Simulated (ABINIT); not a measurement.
The system is LaSb.

```
La Sb
1.0
     0.00000    3.24500    3.24500
     3.24500    0.00000    3.24500
     3.24500    3.24500    0.00000
La Sb
1 1
Direct
  0.00000 0.00000 0.00000
  0.50000 0.50000 0.50000
```

* Program: ABINIT 10.8.3 (patched build)
* Task: relaxation of cell and atoms
* Functional: LDA
* Potentials or basis: JTH PAW LDA v2.0
* Cutoff: 544 eV
* k mesh: 5 × 5 × 5
* Occupations: fermi-dirac, width 0.05 eV
* Spin: no spin polarisation

At the start: pressure -2.2 GPa; volume 34.17 Å³/atom.

How do energy, volume and symmetry change on relaxing?

Over 4 steps the energy falls by 9.5 meV/atom and the volume is 32.83 Å³/atom (-3.9 %); space group Fm-3m (No. 225, to 0.05 Å).

The path:
| step | energy change (eV) | largest force (eV/Å) | pressure (GPa) | volume (Å³) |
| --- | --- | --- | --- | --- |
| 1 | 0.0000 | 0.0000 | -2.20 | 68.34 |
| 2 | -0.0058 | 0.0000 | -1.86 | 67.88 |
| 3 | -0.0190 | 0.0000 | 0.09 | 65.56 |
| 4 | -0.0191 | 0.0000 | 0.00 | 65.66 |

Final structure:
```xyz
2
Lattice="0.0000 3.2020 3.2020 3.2020 0.0000 3.2020 3.2020 3.2020 0.0000" Properties=species:S:1:pos:R:3 pbc="T T T"
La    0.0000    0.0000    0.0000
Sb    3.2020    3.2020    3.2020
```

The LDA cell relaxation behind this (2 atoms in its input) took 66 s (wall time) on one thread of Arm Neoverse V2. Command: `abinit run.abi > log 2>&1`. The host was shared with other jobs, which can slow a run.
